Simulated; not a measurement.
Input file:

```yaml
crystal:
  lattice:
    - [3.981955814, 0.0, 0.0]
    - [0.0, 2.8969792973, 2.9154262508]
    - [0.0, -2.8969792973, 2.9154262508]
  atoms:
    - { symbol: K, position: [0.5, 0.4904833146, 0.4904833146] }
    - { symbol: Nb, position: [0.0, 0.0062031301, 0.0062031301] }
    - { symbol: O, position: [0.5, 0.9634591, 0.9634591] }
    - { symbol: O, position: [0.0, 0.9719257196, 0.4599287357] }
    - { symbol: O, position: [0.0, 0.4599287357, 0.9719257196] }
basis:
  ecutwfc: 420
kpoints:
  mp_grid: { grid: [8, 8, 8] }
  band_path: { path: [VBM, CBM], npoints: 2 }
hamiltonian:
  xc: pbe
scf:
  occupations: { method: gaussian, width: 0.02 }
output:
  forces: false
  stress: false
  eigenvalues: true
magnetization:
  noncollinear: true
  spin_orbit: true
checkpoint:
  read: start.run
  write: ck
  compress: false
  write_wavefunctions: false
  write_every: 100000
```

It can be run as
```bash
dft run input.yaml --threads 1 --pin off --backend cpu --events-out ev --progress --plain --runs-dir out  # memory cap (--max-ram) not shown
```

Theory: DFT PBE, spin-orbit coupling, plane waves, PAW.

From the run's log, abridged (final results; tables in files aren't shown):

```
SCF 1 converged in 2 iterations: F = -7798.626849 eV  dr2 = 2.16e-8
SCF converged after 2 iterations
Magnetization: |M| = 0.0000 μB, M = (+0.0000, +0.0000, +0.0000) μB
Absolute magnetization: 0.0000 μB (∫|m|)
  site 0: m = (+0.0000, +0.0000, +0.0000) μB, |m| = 0.0000 μB  (R = 1.14 Å)
  site 1: m = (+0.0000, +0.0000, +0.0000) μB, |m| = 0.0000 μB  (R = 0.77 Å)
  site 2: m = (+0.0000, +0.0000, +0.0000) μB, |m| = 0.0000 μB  (R = 0.83 Å)
  site 3: m = (+0.0000, +0.0000, +0.0000) μB, |m| = 0.0000 μB  (R = 0.77 Å)
  site 4: m = (+0.0000, +0.0000, +0.0000) μB, |m| = 0.0000 μB  (R = 0.77 Å)
Free energy (F): -7798.626849 eV
Harris-Foulkes:  -7798.626849 eV  (|F-HF|=4.21e-8)
Internal energy: -7798.626849 eV  (E = F + TS)
E sigma→0 (E₀):  -7798.626849 eV
Fermi energy:    8.836109 eV
--- Per-component energies (eV) ---
  E_band       = -246.244121
  E_kinetic    = 1173.319952
  E_local      = -2466.842184  (includes V_loc(G=0)·N_el)
  E_nonlocal   = 270.863434
  E_hartree    = 839.552758
  E_xc         = -533.176151
  E_vxc        = -661.604985  (∫ρ·V_xc dr)
  E_paw        = -4328.355660  (= ΣΔE_a)
  E_vpaw       = -241.091054  (= ΣTr[D̂ρ^β])
  E_aug_tail   = 0.007340  (compensation charges beyond the density's cutoff)
  E_ewald      = -2753.996339
  E_smearing   =  0.000000  (= −TS)
--- Band table (eV; the first three rows and the last of 105) ---
  k-point 0: bands = ["-46.9755", "-46.9755", "-24.5437", "-24.5437", "-22.4994", "-22.4994", "-22.4163", "-22.4163", "-19.6655", "-19.6655", "-9.2438", "-9.2438", "-8.7974", "-8.7974", "-8.7492", "-8.7492", "-3.3710", "-3.3710", "-3.1153", "-3.1153", "-3.1018", "-3.1018", "5.4329", "5.4329", "5.6091", "5.6091", "5.6517", "5.6517", "6.0298", "6.0298", "6.3081", "6.3081", "6.3907", "6.3907", "6.5155", "6.5155", "6.6750", "6.6750", "6.8527", "6.8527", "9.9542", "9.9542", "10.4262", "10.4262", "10.5140", "10.5140", "13.3572", "13.3572", "13.4259", "13.4259"]
  k-point 1: bands = ["-46.9753", "-46.9753", "-24.5477", "-24.5466", "-22.5086", "-22.5062", "-22.4187", "-22.4180", "-19.6627", "-19.6625", "-9.2206", "-9.2159", "-8.7864", "-8.7835", "-8.6945", "-8.6827", "-3.3640", "-3.3613", "-3.1084", "-3.1044", "-3.0946", "-3.0939", "5.0940", "5.0993", "5.4384", "5.4723", "5.5611", "5.5672", "5.9074", "5.9293", "6.1879", "6.1958", "6.4017", "6.4125", "6.4743", "6.4758", "6.6182", "6.6314", "6.8069", "6.8107", "10.0799", "10.0842", "10.5683", "10.5969", "10.6579", "10.6733", "13.4051", "13.4118", "13.8836", "13.8989"]
  k-point 2: bands = ["-46.9748", "-46.9748", "-24.5565", "-24.5549", "-22.5298", "-22.5264", "-22.4220", "-22.4211", "-19.6557", "-19.6553", "-9.1979", "-9.1925", "-8.7770", "-8.7758", "-8.4759", "-8.4629", "-3.3455", "-3.3417", "-3.0950", "-3.0931", "-3.0667", "-3.0641", "4.1602", "4.1725", "5.2358", "5.2686", "5.3462", "5.3528", "5.7797", "5.8212", "6.0220", "6.0307", "6.2465", "6.2588", "6.4016", "6.4083", "6.4346", "6.4448", "6.8012", "6.8075", "10.2061", "10.2100", "11.0952", "11.1352", "11.1912", "11.2034", "13.4097", "13.4222", "14.6281", "14.6389"]
  k-point 104: bands = ["-46.9706", "-46.9706", "-24.6183", "-24.6183", "-22.5975", "-22.5975", "-22.5447", "-22.5447", "-19.6237", "-19.6237", "-8.1390", "-8.1390", "-8.0079", "-8.0079", "-7.9194", "-7.9194", "-3.5576", "-3.5576", "-3.3218", "-3.3218", "-3.2946", "-3.2946", "2.8002", "2.8002", "2.9453", "2.9453", "3.4689", "3.4689", "3.9454", "3.9454", "4.0959", "4.0959", "4.1298", "4.1298", "7.5193", "7.5193", "7.6802", "7.6802", "7.7181", "7.7181", "12.7392", "12.7392", "12.8787", "12.8787", "13.1355", "13.1355", "16.1806", "16.1806", "16.4051", "16.4051"]
```

Self-consistency was reached.

The run starts from the saved density of an earlier one, so iterations and time are fewer than from atoms.

Run time: the run behind this (5 atoms in its input, 2 SCF iterations) needed 4.1 min (wall time) on one thread (processor not recorded). The program was a development build.
